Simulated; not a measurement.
ZnS with Ag replacing Zn: Gradients around a point defect

Defect: Ag replacing Zn, cell charge -1, 48 atoms; a supercell of ZnS (wurtzite type, P6_3mc) built from an entry of the Crystallography Open Database (COD), with all atoms left at the host's positions.

```yaml
crystal:
  lattice:
    - [7.62200, 0.00000, 0.00000]
    - [-5.71650, 9.90127, 0.00000]
    - [0.00000, 0.00000, 12.46800]
  atoms:
    - { symbol: Ag, position: [0.16667, 0.22222, 0.00000] }
    - { symbol: Zn, position: [0.16667, 0.22222, 0.50000] }
    - { symbol: Zn, position: [0.16667, 0.55556, 0.00000] }
    - { symbol: Zn, position: [0.16667, 0.55556, 0.50000] }
    - { symbol: Zn, position: [0.16667, 0.88889, 0.00000] }
    - { symbol: Zn, position: [0.16667, 0.88889, 0.50000] }
    - { symbol: Zn, position: [0.66667, 0.22222, 0.00000] }
    - { symbol: Zn, position: [0.66667, 0.22222, 0.50000] }
    - { symbol: Zn, position: [0.66667, 0.55556, 0.00000] }
    - { symbol: Zn, position: [0.66667, 0.55556, 0.50000] }
    - { symbol: Zn, position: [0.66667, 0.88889, 0.00000] }
    - { symbol: Zn, position: [0.66667, 0.88889, 0.50000] }
    - { symbol: Zn, position: [0.33333, 0.11111, 0.25000] }
    - { symbol: Zn, position: [0.33333, 0.11111, 0.75000] }
    - { symbol: Zn, position: [0.33333, 0.44444, 0.25000] }
    - { symbol: Zn, position: [0.33333, 0.44444, 0.75000] }
    - { symbol: Zn, position: [0.33333, 0.77778, 0.25000] }
    - { symbol: Zn, position: [0.33333, 0.77778, 0.75000] }
    - { symbol: Zn, position: [0.83333, 0.11111, 0.25000] }
    - { symbol: Zn, position: [0.83333, 0.11111, 0.75000] }
    - { symbol: Zn, position: [0.83333, 0.44444, 0.25000] }
    - { symbol: Zn, position: [0.83333, 0.44444, 0.75000] }
    - { symbol: Zn, position: [0.83333, 0.77778, 0.25000] }
    - { symbol: Zn, position: [0.83333, 0.77778, 0.75000] }
    - { symbol: S, position: [0.16667, 0.22222, 0.19250] }
    - { symbol: S, position: [0.16667, 0.22222, 0.69250] }
    - { symbol: S, position: [0.16667, 0.55556, 0.19250] }
    - { symbol: S, position: [0.16667, 0.55556, 0.69250] }
    - { symbol: S, position: [0.16667, 0.88889, 0.19250] }
    - { symbol: S, position: [0.16667, 0.88889, 0.69250] }
    - { symbol: S, position: [0.66667, 0.22222, 0.19250] }
    - { symbol: S, position: [0.66667, 0.22222, 0.69250] }
    - { symbol: S, position: [0.66667, 0.55556, 0.19250] }
    - { symbol: S, position: [0.66667, 0.55556, 0.69250] }
    - { symbol: S, position: [0.66667, 0.88889, 0.19250] }
    - { symbol: S, position: [0.66667, 0.88889, 0.69250] }
    - { symbol: S, position: [0.33333, 0.11111, 0.44250] }
    - { symbol: S, position: [0.33333, 0.11111, 0.94250] }
    - { symbol: S, position: [0.33333, 0.44444, 0.44250] }
    - { symbol: S, position: [0.33333, 0.44444, 0.94250] }
    - { symbol: S, position: [0.33333, 0.77778, 0.44250] }
    - { symbol: S, position: [0.33333, 0.77778, 0.94250] }
    - { symbol: S, position: [0.83333, 0.11111, 0.44250] }
    - { symbol: S, position: [0.83333, 0.11111, 0.94250] }
    - { symbol: S, position: [0.83333, 0.44444, 0.44250] }
    - { symbol: S, position: [0.83333, 0.44444, 0.94250] }
    - { symbol: S, position: [0.83333, 0.77778, 0.44250] }
    - { symbol: S, position: [0.83333, 0.77778, 0.94250] }
```

Sites (sets of like atoms) are named by element and the number of their first atom in this list.

The defect sits at fractional position (0.1667, 0.2222, 0.0000).

Computed with an electronic-structure code: DFT, PBE, plane waves and PAW, scalar-relativistic, 420 eV cutoff, Γ-centred 3×2×2 k-points, Fermi–Dirac smearing 0.01 eV, cell charge -1.

V_zz is the principal component of the electric field gradient with the largest magnitude, η = (V_xx − V_yy)/V_zz and C_Q = eQV_zz/h.

Moments used: Q(33S) = -69.40 mb; Q(67Zn) = 122.0 mb. A dash for C_Q marks nuclei without such a moment.

The last gradient column comes from a run on the pure host: its own cell of 4 atoms at the same lattice, PBE, 10×10×6 k-points, atoms as given. Small differences can come from the two k-meshes. The host run has forces up to 0.3 eV/Å, so its positions are off equilibrium and its gradients hang on them.

Problem. What gradients do the nuclei at and around the defect feel?

Solution. The run is not spin-polarised.

| site | atoms alike | distance (Å) | to the next image (Å) | V_zz (10²¹ V/m²) | η | C_Q (MHz) | V_zz (η) in the pure host |
| --- | --- | --- | --- | --- | --- | --- | --- |
| Ag | 1 | 0.00 | 7.62 | 3.87 | 0.13 | – | Zn 1.82 (0.00) |
| S40 | 1 | 2.31 | 7.97 | -3.98 | 0.03 | 6.67 | -0.62 (0.00) |
| S44 | 1 | 2.31 | 5.87 | -4.21 | 0.14 | 7.06 | -0.62 (0.00) |
| S38 | 1 | 2.31 | 5.87 | -4.19 | 0.12 | 7.03 | -0.62 (0.00) |
| S25 | 1 | 2.40 | 7.99 | -4.34 | 0.05 | 7.28 | -0.62 (0.00) |
| Zn5 | 1 | 3.81 | 6.60 | 2.68 | 0.44 | 7.89 | 1.82 (0.00) |
| Zn11 | 1 | 3.81 | 6.60 | 2.63 | 0.51 | 7.75 | 1.82 (0.00) |
| Zn9 | 1 | 3.81 | 6.60 | 2.60 | 0.45 | 7.67 | 1.82 (0.00) |
| Zn3 | 1 | 3.81 | 6.60 | 2.66 | 0.38 | 7.84 | 1.82 (0.00) |
| Zn8 | 1 | 7.31 | 7.31 | 1.50 | 0.09 | 4.42 | 1.82 (0.00) |
| S41 | 1 | 8.02 | 8.02 | -0.84 | 0.07 | 1.41 | -0.62 (0.00) |

The nearest sites are listed, then the nearest (where missing) and the farthest of each element: 11 of 48 sites, with |V_zz| up to 2.96 on the others.

Against the pure host, among the host's own atoms, the gradient tensor moves most on S44 at 2.31 Å, by 4.45 along its most changed direction (V_zz from -0.62 to -4.21, now along another axis); on S41, the farthest listed (8.02 Å), it moves by 0.22. On S40, S44 and S38 the largest value lies along another axis than in the host, so the two V_zz can't be compared directly.

The impurity has 4 S at 2.31–2.40 Å.

The defect repeats with the cell of 48 atoms, so it feels its images. Zn8 and S41 lie about as near to a second image as to the first, so V_zz and η there (zeros too) aren't those beside a lone defect. The shape of the repeated cell lowers the symmetry of the defect's site from 3m to 1, so η and the spread among like neighbours partly reflect the cell. A uniform background compensates the cell's charge. Without spin–orbit coupling (the program notes it for Ag) the gradients can shift by some per cent, and by up to a factor of two, as the program warns. The neighbours have not yet relaxed around the defect (largest force 1.9 eV/Å), and relaxing can change the values around it severalfold.

The run took 2.2 min of wall time (8.7 min of CPU time) and 5 GiB at its peak, on 4 threads of Arm Neoverse V1 (aarch64; 8 cores open to the job, memory cap 8.0 GiB, no GPU), a shared host with a load of 0.7 a core.
